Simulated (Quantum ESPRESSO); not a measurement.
# SiC (Moissanite 3C): Wannier functions under several settings

```
Si C
1.0
     0.00000    2.17900    2.17900
     2.17900    0.00000    2.17900
     2.17900    2.17900    0.00000
Si C
1 1
Direct
  0.00000 0.00000 0.00000
  0.75000 0.75000 0.75000
```

All runs used Quantum ESPRESSO 7.5; potentials PseudoDojo 0.4.1 SR LDA standard; k mesh 6 × 6 × 6; given cell; no spin polarisation; cutoff 1116 eV; occupations fermi-dirac, width 0.05 eV.

| level | start | Wannier mesh | functions | spread a function (Å²) | RMS miss of the bands (meV) |
| --- | --- | --- | --- | --- | --- |
| LDA | atomic projections with disentanglement | 6 × 6 × 6 | 8 | 0.77 | 16 |
| LDA | atomic projections with disentanglement, not minimised | 6 × 6 × 6 | 8 | 1.27 | 18 |
| LDA | SCDM with an erfc weight | 6 × 6 × 6 | 8 | 2.10 | 39 |
| LDA | SCDM on the occupied bands | 6 × 6 × 6 | ? | ? | ? |

Task: What stands in the row left open?

Result: Functions 4; spread a function 1.12 Å²; RMS miss of the bands 20 meV.

Caveats: the Wannier minimisation didn't converge (some runs).

Time and hardware: 4 timed runs behind this (inputs of 2 atoms) took 66 s to 3.3 min of wall time each, on one thread of Arm Neoverse V2. The hosts were shared with other jobs, which can slow a run.
